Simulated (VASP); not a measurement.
Input of a VASP 6.6.1 run:

Contents of INCAR:

```
SYSTEM = HgPt
ALGO = Fast
EDIFF = 1E-6
ENCUT = 520
GGA = PE
ISIF = 2
ISMEAR = 0
LASPH = .True.
LCHARG = .False.
LREAL = .False.
LWAVE = .False.
NBANDS = 18
NELM = 100
PREC = Accurate
SIGMA = 0.15
```

KPOINTS

```
k-points
0
Gamma
  16 16 12
  0 0 0
```

POSCAR

```
HgPt
1.0
    2.9710000000      0.0000000000      0.0000000000
    0.0000000000      2.9710000000      0.0000000000
    0.0000000000      0.0000000000      3.8250000000
Hg Pt
1 1
Direct
    0.0000000000      0.0000000000      0.0686274510
    0.5000000000      0.5000000000      0.5000000000
```

Potentials or basis: VASP PAW PBE potentials, release 64 (Hg, Pt).

The run is started by

```sh
$ cat potpaw_PBE.64/Hg/POTCAR potpaw_PBE.64/Pt/POTCAR > POTCAR
$ mpirun -np 1 vasp_std > vasp.out
```

Task: Estimate the band gap on the k mesh.

Result: None (metal or under the smearing width).

Task: Predict the largest force.

Result: 2.835 eV/Å.

Task: Estimate the pressure.

Result: 20.9 GPa.

Stress tensor (GPa, compression positive):
```
21.50  0.00  0.00
 0.00 21.50  0.00
 0.00  0.00 19.64
```

Caveat: so large a pressure means that the cell lies far from this level's equilibrium, or that cutoff or potentials fall short; forces of over 1 eV/Å show positions far from the minimum, so gaps and moduli don't describe the material at rest. The run has no spin-orbit coupling, so splittings on Hg, Pt are missing.

Run time: the PBE single point behind this (2 atoms in its input) took 62 s of wall time on one MPI rank of Intel Xeon Platinum 8488C (Sapphire Rapids). The host was shared with other jobs.
